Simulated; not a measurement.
## SCF log, CrAgSe₂

CrAgSe₂ is taken as a measured crystal structure (space group R3m, primitive cell doubled), 8 atoms in the cell. Sizeable forces remain on the atoms, so the positions aren't those of the computed minimum. Source: COD entry 9012117; the sample's temperature and pressure aren't taken into account, and it need not be the stable phase.

Theory: DFT, PBE, PAW, plane waves, scalar-relativistic (development build ahead of 0.2.0).

Input:

```yaml
crystal:
  lattice:
    - [-1.84044937, -1.06258394, 14.14]
    - [1.84044937, -1.06258394, 14.14]
    - [0.0, 2.12516788, 14.14]
  atoms:
    - { symbol: Ag, position: [0.07645, 0.07645, 0.07645] }
    - { symbol: Ag, position: [0.57645, 0.57645, 0.57645] }
    - { symbol: Cr, position: [0.0, 0.0, 0.0], spin: 3.0 }
    - { symbol: Cr, position: [0.5, 0.5, 0.5], spin: -3.0 }
    - { symbol: Se, position: [0.1347, 0.1347, 0.1347] }
    - { symbol: Se, position: [0.6347, 0.6347, 0.6347] }
    - { symbol: Se, position: [0.36675, 0.36675, 0.36675] }
    - { symbol: Se, position: [0.86675, 0.86675, 0.86675] }
  symmetry: { detect: false, time_reversal: true }
magnetization:
  spin_polarized: true
hamiltonian:
  xc: pbe
  pseudopotentials: { kind: paw }
basis:
  ecutwfc: 420
kpoints:
  mp_grid: { grid: [5, 5, 5] }
scf:
  occupations: { method: fermi_dirac, width: 0.02 }
  lower_state_search: "off"
output:
  forces: true
  stress: true
```

What the program printed (shortened):

```
Pseudopotentials: kind: paw
Pseudopotential: Ag, paw, valence charge 19, recommended cutoff 420 eV (normal), Ag.paw
Pseudopotential: Cr, paw, valence charge 14, recommended cutoff 420 eV (normal), Cr.paw
Pseudopotential: Se, paw, valence charge 16, recommended cutoff 420 eV (normal), Se.paw
Functional definition: PBE
Crystal: 8 atoms, lattice volume = 165.916 Å³
Basis set: ecut = 420 eV, 3257 PW (Γ), exchange–correlation on 192×192×192 points (8 copies of the dense FFT grid, shifted against one another)
Bands: 82, of which v1, the nominal top of the filled ones, is band 65 counted from 1 (64 counted from 0)
Symmetry: 1 space group operations
k-points: 63 of 125 (time reversal used)
Non-local potential: Ag, projectors of the file, l = 0: 3, l = 1: 2, l = 2: 2, l = 3: 1
Non-local potential: Cr, projectors of the file, l = 0: 3, l = 1: 2, l = 2: 3, l = 3: 1
Non-local potential: Se, projectors of the file, l = 0: 2, l = 1: 2, l = 2: 3, l = 3: 1
Initial density: superposition of atomic densities (chi_scale 0.1, normalization cell, long waves kept (reshape's long-wave potential 0.12 eV rms))
Starting moments: Σ|m| = 6 μB on 2 of 8 sites
Initial wavefunctions: pseudopotential atomic-orbital guess
Functional: x = pbe(κ = 0.804, μ = 0.2195149727645171), c = pbe(β = 0.06672455060314922)
SCF iter   1: F=—  HF=-43817.801822 eV  |F-HF|=—  |Δ(HF+E_count)|=         —  Δρ=4.77e-2 (↑4.77e-2 ↓4.77e-2)  dr2=3.34e1  dr2_m=3.30e-1  M=0.000 μB ∫|m|=6.075 μB  β_m=0.30  ethr=3.10e-3  ⟨swp⟩=5.2  Hψ=33349  notcnv=0  defer=38
preconditioner: auto → Kerker (q_TF=auto, 2.620 Å⁻¹)  [metal: Δε(μ)=0.008 eV  Ē_g=8.352 eV  σ=0.020 eV  W_gap=0.10  n_scr=58 (ndim 8)  ℏωp=22.0 eV  f_vac=0.041  D(μ)=6.90/eV (n_scr^D=60)]
spin=Collinear: Kerker preconditioning applied to the charge; magnetization (m = ρ↑ − ρ↓) channel mixes plain (no charge-response kernel on spin).
SCF iter   2: F=—  HF=-43816.236651 eV  |F-HF|=—  |Δ(HF+E_count)|=    1.57e0  Δρ=2.49e-2 (↑2.49e-2 ↓2.49e-2)  dr2=4.05e0  dr2_m=2.57e-1  M=-0.000 μB ∫|m|=6.493 μB  β_m=0.30  ethr=3.10e-3  ⟨swp⟩=3.0  Hψ=18019  notcnv=0  defer=1130
Mixer restart at iter 2: flushing history
preconditioner: auto → Resta (q_TF=auto, 2.620 Å⁻¹)  ε∞=7.3  [insulator: Δε(μ)=0.567 eV  Ē_g=8.778 eV  σ=0.020 eV  W_gap=1.00  n_scr=58 (ndim 8)  ℏωp=22.0 eV  f_vac=0.037  D(μ)=0.00/eV (n_scr^D=0)  ε∞_Penn≈7.3]
spin=Collinear: Resta preconditioning applied to the charge; magnetization (m = ρ↑ − ρ↓) channel mixes plain (no charge-response kernel on spin).
spin-set hold released at iteration 2 (the charge has settled, or the pull on large starting moments outlasts its swing): the magnetisation degrees of freedom join the quasi-Newton model from the next iteration; the mixer history was flushed
SCF iter   3: F=—  HF=-43815.854130 eV  |F-HF|=—  |Δ(HF+E_count)|=   3.83e-1  Δρ=1.63e-2 (↑1.63e-2 ↓1.63e-2)  dr2=2.28e0  dr2_m=2.26e-1  M=-0.000 μB ∫|m|=6.625 μB  β_m=0.46  ethr=3.10e-3  ⟨swp⟩=2.0  Hψ=13228  notcnv=0  defer=1134
SCF iter   4: F=—  HF=-43815.723136 eV  |F-HF|=—  |Δ(HF+E_count)|=   1.31e-1  Δρ=1.14e-2 (↑1.14e-2 ↓1.14e-2)  dr2=6.81e-1  dr2_m=3.78e-2  M=0.000 μB ∫|m|=6.650 μB  β_m=0.50  ethr=1.75e-3  ⟨swp⟩=2.0  Hψ=12862  notcnv=0  defer=1134
SCF iter   5: F=—  HF=-43815.665430 eV  |F-HF|=—  |Δ(HF+E_count)|=   5.77e-2  Δρ=2.05e-3 (↑2.05e-3 ↓2.05e-3)  dr2=2.99e-2  dr2_m=1.47e-3  M=0.000 μB ∫|m|=6.753 μB  β_m=0.69  ethr=5.23e-4  ⟨swp⟩=2.1  Hψ=17154  notcnv=0  defer=1134
SCF iter   6: F=—  HF=-43815.662314 eV  |F-HF|=—  |Δ(HF+E_count)|=   3.12e-3  Δρ=7.44e-4 (↑7.44e-4 ↓7.44e-4)  dr2=5.24e-3  dr2_m=8.33e-5  M=0.000 μB ∫|m|=6.765 μB  β_m=0.73  ethr=2.30e-5  ⟨swp⟩=2.0  Hψ=13420  notcnv=0  defer=1134
SCF iter   7: F=—  HF=-43815.662770 eV  |F-HF|=—  |Δ(HF+E_count)|=   4.56e-4  Δρ=4.55e-4 (↑4.55e-4 ↓4.55e-4)  dr2=2.18e-3  dr2_m=1.55e-5  M=0.000 μB ∫|m|=6.766 μB  β_m=0.86  ethr=4.03e-6  ⟨swp⟩=2.0  Hψ=12756  notcnv=0  defer=1134
SCF iter   8: F=—  HF=-43815.663109 eV  |F-HF|=—  |Δ(HF+E_count)|=   3.39e-4  Δρ=1.58e-4 (↑1.56e-4 ↓1.58e-4)  dr2=1.88e-4  dr2_m=9.28e-6  M=0.000 μB ∫|m|=6.763 μB  β_m=0.93  ethr=1.68e-6  ⟨swp⟩=2.0  Hψ=13312  notcnv=0  defer=1134
SCF iter   9: F=—  HF=-43815.663143 eV  |F-HF|=—  |Δ(HF+E_count)|=   3.42e-5  Δρ=8.46e-5 (↑8.46e-5 ↓7.91e-5)  dr2=5.16e-5  dr2_m=9.86e-7  M=-0.000 μB ∫|m|=6.763 μB  β_m=0.97  ethr=1.45e-7  ⟨swp⟩=2.1  Hψ=11306  notcnv=0  defer=1134
SCF iter  10: F=—  HF=-43815.663337 eV  |F-HF|=—  |Δ(HF+E_count)|=   1.93e-4  Δρ=2.09e-5 (↑1.44e-5 ↓2.09e-5)  dr2=2.56e-6  dr2_m=4.86e-8  M=0.000 μB ∫|m|=6.763 μB  β_m=0.80  ethr=3.97e-8  ⟨swp⟩=2.7  Hψ=15940  notcnv=0  defer=1134
SCF iter  11: F=—  HF=-43815.663336 eV  |F-HF|=—  |Δ(HF+E_count)|=   2.76e-7  Δρ=1.92e-5 (↑1.37e-5 ↓1.92e-5)  dr2=2.32e-6  dr2_m=4.65e-8  M=-0.000 μB ∫|m|=6.763 μB  β_m=0.63  ethr=1.97e-9  ⟨swp⟩=2.0  Hψ=17073  notcnv=0  defer=1134
SCF iter  12: F=—  HF=-43815.663336 eV  |F-HF|=—  |Δ(HF+E_count)|=   1.22e-7  Δρ=6.29e-6 (↑6.29e-6 ↓5.85e-6)  dr2=2.66e-7  dr2_m=7.37e-9  M=-0.000 μB ∫|m|=6.763 μB  β_m=0.66  ethr=1.78e-9  ⟨swp⟩=2.0  Hψ=9955  notcnv=0  defer=1134
SCF iter  13: F=-43815.663336 eV  HF=-43815.663336 eV  |F-HF|=2.71e-8  |Δ(HF+E_count)|=   2.63e-8  Δρ=2.36e-6 (↑2.36e-6 ↓2.05e-6)  dr2=4.02e-8  dr2_m=3.29e-10  M=-0.000 μB ∫|m|=6.763 μB  ethr=7.69e-11  ⟨swp⟩=3.0  Hψ=26965  notcnv=0
SCF 1 converged in 13 iterations: F = -43815.663336 eV  dr2 = 4.02e-8
  greatest PAW one-centre occupation: 1.000 electrons in one spin orbital (limit 2), on the Ag atom at site 0 (counted from 0), in its partial waves of l = 0
SCF converged after 13 iterations
Magnetization: -0.0000 μB (65.0000 up, 65.0000 down)
Absolute magnetization: 6.7462 μB (∫|ρ↑−ρ↓|, with the PAW one-centre terms)
Spin contamination: 3.1489 ħ² per cell (⟨S²⟩ above its minimum at these occupations)
Per-site moments (μB) at R_I (Å): [(0.0055, 1.0192), (-0.0055, 1.0192), (2.7933, 1.0398), (-2.7933, 1.0398), (0.0823, 1.0192), (-0.0823, 1.0192), (-0.0471, 1.0537), (0.0471, 1.0537)]
Free energy (F): -43815.663336 eV
Harris-Foulkes:  -43815.663336 eV  (|F-HF|=2.71e-8)
Internal energy: -43815.663336 eV  (E = F + TS)
E sigma→0 (E₀):  -43815.663336 eV
Fermi energy:    11.308382 eV
--- Per-component energies (eV) ---
  E_band       = -2565.383973
  E_kinetic    = 2215.306540
  E_local      = -18346.002662  (includes V_loc(G=0)·N_el)
  E_nonlocal   = -2054.183262
  E_hartree    = 8636.314001
  E_xc         = -1063.182821
  E_vxc        = -1215.090496  (∫ρ·V_xc dr)
  E_paw        = -17848.265784  (= ΣΔE_a)
  E_vpaw       = -438.044552  (= ΣTr[D̂ρ^β])
  E_aug_tail   = -0.001030  (compensation charges beyond the density's cutoff)
  E_ewald      = -15355.648318
  E_smearing   = -0.000000  (= −TS)
  E_closure    = -0.000000  (closes the sum)
  Σ components = -43815.663336   (vs F -43815.663336, Δ=0.00e0)
--- Forces (eV/Å), atoms counted from 1 ---
  atom   1  Ag    -0.00000000     0.00000000    -0.39415040
  atom   2  Ag    -0.00000001     0.00000000    -0.39414654
  atom   3  Cr    -0.00000000     0.00000001    -0.16824347
  atom   4  Cr     0.00000000    -0.00000000    -0.16823480
  atom   5  Se    -0.00000001    -0.00000000     0.57011296
  atom   6  Se    -0.00000001    -0.00000001     0.57012188
  atom   7  Se    -0.00000000     0.00000001    -0.00771454
  atom   8  Se     0.00000001     0.00000001    -0.00770968
  max |Σ_I F_I| component: 3.54e-5 eV/Å
--- Stress (GPa, compression-positive) ---
        1.960607       0.000000       0.000000
        0.000000       1.960607       0.000000
        0.000000       0.000000       1.999644
  P = ⅓ Tr σ = 1.9736 GPa (19.736 kbar)
```

Among 14 converged runs of this cell from various starts and settings, this end is the lowest found.

Gaps of semilocal functionals run low against measured ones.

The run took 59 s on 2 threads of Intel(R) Xeon(R) 6975P-C, on a shared host, peak memory 2 GiB.
